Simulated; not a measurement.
## Does relaxation matter for the field gradients of NbPO₅?

Start: a COD entry (listed for 548 K), atoms as given.

```cif
data_structure
_symmetry_space_group_name_H-M 'P 1'
_symmetry_Int_Tables_number 1
_cell_length_a 6.4038
_cell_length_b 6.4038
_cell_length_c 4.1249
_cell_angle_alpha 90.000
_cell_angle_beta 90.000
_cell_angle_gamma 90.000
_cell_volume 169.16
loop_
_atom_site_label
_atom_site_type_symbol
_atom_site_fract_x
_atom_site_fract_y
_atom_site_fract_z
_atom_site_occupancy
Nb1 Nb 0.50000 0.00000 0.78190 1
Nb2 Nb 0.00000 0.50000 0.21810 1
P3 P 0.50000 0.50000 0.50000 1
P4 P 0.00000 0.00000 0.50000 1
O5 O 0.50000 0.00000 0.20360 1
O6 O 0.00000 0.50000 0.79640 1
O7 O 0.00000 0.19460 0.28770 1
O8 O 0.30540 0.50000 0.28770 1
O9 O 0.00000 0.80540 0.28770 1
O10 O 0.69460 0.50000 0.28770 1
O11 O 0.50000 0.30540 0.71230 1
O12 O 0.80540 0.00000 0.71230 1
O13 O 0.50000 0.69460 0.71230 1
O14 O 0.19460 0.00000 0.71230 1
```

Atoms are numbered from 1 in the order listed; like atoms form one site, named after its first atom.

All values are calculated (DFT, PBE, plane waves and PAW, scalar-relativistic, 420 eV cutoff, Γ-centred 3×3×5 k-points, Fermi–Dirac smearing 0.02 eV), not measured.

The largest force at the start is 0.86 eV/Å. Relaxing the ions at fixed cell moves them by 0.051 Å at most (atom 5, O) and 0.029 Å rms.

```
site  atom  moved (Å)                         first shell before                          first shell after  V_zz before (10²¹ V/m²)  η before
  Nb     1      0.024                         5 O at 1.74–1.98 Å                         5 O at 1.77–1.98 Å                     1.97      0.00
   P     3      0.000                              4 O at 1.52 Å                              4 O at 1.53 Å                     1.26      0.00
  O5     5      0.051                             1 Nb at 1.74 Å                             1 Nb at 1.77 Å                    -0.67      0.00
  O7     7      0.025  1 P at 1.52 Å, 1 Nb at 1.98 Å, angle 153°  1 P at 1.53 Å, 1 Nb at 1.98 Å, angle 152°                     9.62      0.01
```

Question: What are V_zz and η after the relaxation?

Answer: 

| site | atom | V_zz after | η after | change of V_zz |
| --- | --- | --- | --- | --- |
| Nb | 1 | 1.24 | 0.00 | -0.73 |
| P | 3 | 0.96 | 0.00 | -0.30 |
| O5 | 5 | -0.36 | 0.00 | +0.31 |
| O7 | 7 | 9.90 | 0.00 | +0.28 |

The largest change of V_zz is on Nb, from 1.97 to 1.24. In per cent, |V_zz| changes by -37 on Nb, -24 on P, -47 to +3 on O (all sites that start above 0.5).

Without spin–orbit coupling (the program notes it for Nb) the gradients can shift by some per cent, and by up to a factor of two, as the program warns.
After: At this cell the principal stresses reach 6 GPa in size with PBE, which can matter for small gradients.

Run times: of two timed runs behind this (inputs of 14 atoms), the shorter took 14 s of wall time and the longer 35 s, on one thread of Arm Neoverse V2. Launch command: `dft run input.yaml --threads 1 --pin off --max-ram 2560MiB --backend cpu --events-out ev --progress --plain --runs-dir out`. The hosts were shared, and the program was a development build.
